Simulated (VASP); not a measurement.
The system is MgAl2C2.

```xyz
5
Lattice="3.3770 0.0000 0.0000 -1.6885 2.9246 0.0000 0.0000 0.0000 5.8170" Properties=species:S:1:pos:R:3 pbc="T T T"
Al    1.6885    0.9749    3.6222
Al    0.0000    1.9497    2.1948
Mg    0.0000    0.0000    0.0000
C     1.6885    0.9749    1.5438
C     0.0000    1.9497    4.2732
```

Base run:

| Quantity | Value |
| --- | --- |
| Program | VASP 6.6.1 |
| Functional | TPSS |
| Potentials or basis | VASP PAW PBE potentials, release 64 (Al, Mg, C) |
| Cutoff | 520 eV |
| k mesh | 7 × 7 × 4 |
| Occupations | fermi-dirac, width 0.05 eV |
| Spin | no spin polarisation |

Its results: band gap on the k mesh 1.65 eV, indirect (least direct gap 2.55 eV); pressure 2.0 GPa; largest force 3.034 eV/Å.

**Question.** After a change of settings the same cell gave: band gap on the k mesh 1.99 eV, indirect (least direct gap 2.94 eV); pressure -0.9 GPa; largest force 3.112 eV/Å. Which change was it?
A. functional from TPSS to BLYP; further incar settings from ALGO = Normal; EDIFF = 1e-07; NBANDS = 16 to ALGO = Fast; EDIFF = 1e-07; NBANDS = 16
B. functional from TPSS to PBEsol; further incar settings from ALGO = Normal; EDIFF = 1e-07; NBANDS = 16 to ALGO = Fast; EDIFF = 1e-07; NBANDS = 16
C. functional from TPSS to SCAN
D. functional from TPSS to RPBE; further incar settings from ALGO = Normal; EDIFF = 1e-07; NBANDS = 16 to ALGO = Fast; EDIFF = 1e-07; NBANDS = 16

**Answer.** C.

Caveats: the PAW data sets were made with another functional, which shifts forces and pressure a little.

Runs at the PBE level aren't shown here.

Cost: 10 timed runs behind this (inputs of 5 atoms) took 53 s to 4.4 min of wall time each (median 79 s), on one MPI rank of Intel Xeon Platinum 8488C (Sapphire Rapids). For example: RPBE band structure, 53 s; PBEsol band structure, 54 s; BLYP band structure, 87 s; TPSS band structure, 3.8 min; SCAN band structure, 4.2 min. Launch command: `mpirun -np 1 vasp_std > vasp.out`. Each time covers all that its run computed. The hosts were shared with other jobs, which can slow a run.
